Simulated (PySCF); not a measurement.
Crystal: TlCl.

```
Tl Cl
1.0
     3.83400    0.00000    0.00000
     0.00000    3.83400    0.00000
     0.00000    0.00000    3.83400
Tl Cl
1 1
Direct
  0.00000 0.00000 0.00000
  0.50000 0.50000 0.50000
```

Base run:

```yaml
Program: PySCF 2.14.0
Functional: PBEsol
Potentials_or_basis: DZVP-MOLOPT-SR/GTH-PBE (potentials made for PBE)
k_mesh: 7 × 7 × 7
Occupations: fermi-dirac, width 0.05 eV
Spin: no spin polarisation
```

Its results: band gap on the k mesh 2.35 eV, direct.

Task: The run is repeated on the same cell with these changes: functional from PBEsol to PBE. What comes out?

Result: Band gap on the k mesh 2.49 eV, direct.

Caveats: spin-orbit coupling is left out, which as a rule narrows the gap of such compounds by several tenths of an eV; an odd mesh through Γ misses points on the zone boundary, where band edges often lie; the basis of atomic orbitals isn't converged, which shifts pressures, moduli and gaps.

Of two timed runs behind this (inputs of 2 atoms), the shorter took 22 s of wall time and the longer 49 s, on 4 threads of Arm Neoverse V2 or Intel Xeon at 2.5 GHz (Skylake/Cascade Lake). The hosts were shared with other jobs, which can slow a run.
